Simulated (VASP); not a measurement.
Here is a VASP 6.6.1 calculation.

File POSCAR:

```
Li2S
1.0
    0.0000000000      2.8688992460      2.8688992460
    2.8688992460      0.0000000000      2.8688992460
    2.8688992460      2.8688992460      0.0000000000
Li S
2 1
Direct
    0.2228673776      0.2228673776      0.2771326224
    0.7228673776      0.7228673776      0.7771326224
    0.0117467498      0.0117467498     -0.0117467498
```

INCAR.step1

```
PREC = Accurate
ENCUT = 520
ISMEAR = 0
SIGMA = 0.05
LREAL = F
LASPH = T
NELM = 100
NBANDS = 13
GGA = PE
ALGO = Normal
EDIFF = 1E-4
LWAVE = T
LCHARG = F
```

File INCAR.step2:

```
PREC = Accurate
ENCUT = 520
EDIFF = 1E-7
ISMEAR = 0
SIGMA = 0.05
LREAL = F
LASPH = T
NELM = 100
ALGO = Normal
ISIF = 2
LWAVE = F
LCHARG = F
METAGGA = R2SCAN
LMIXTAU = T
NBANDS = 13
ISTART = 1
```

The input KPOINTS:

```
regular mesh
0
Gamma
  8 8 8
```

Potentials or basis: VASP PAW PBE potentials, release 64 (Li_sv, S).

Command:

```bash
$ cat potpaw_PBE.64/Li_sv/POTCAR potpaw_PBE.64/S/POTCAR > POTCAR
$ cp INCAR.step1 INCAR
$ mpirun -np 1 vasp_std > vasp.out
$ cp INCAR.step2 INCAR
$ mpirun -np 1 vasp_std > vasp.out
```

(1) What does it give for the band gap on the k mesh?

(2) What does it give for the largest force?

Results:

(1) 3.77 eV, indirect (least direct gap 4.84 eV).

(2) 0.846 eV/Å.

Caveat: the PAW data sets were made with another functional, which shifts forces and pressure a little.

The r2SCAN single point behind this (3 atoms in its input) took 2 min (wall time) on one MPI rank of Intel Xeon 6975P-C (Granite Rapids). The host was shared with other jobs, which can slow a run.
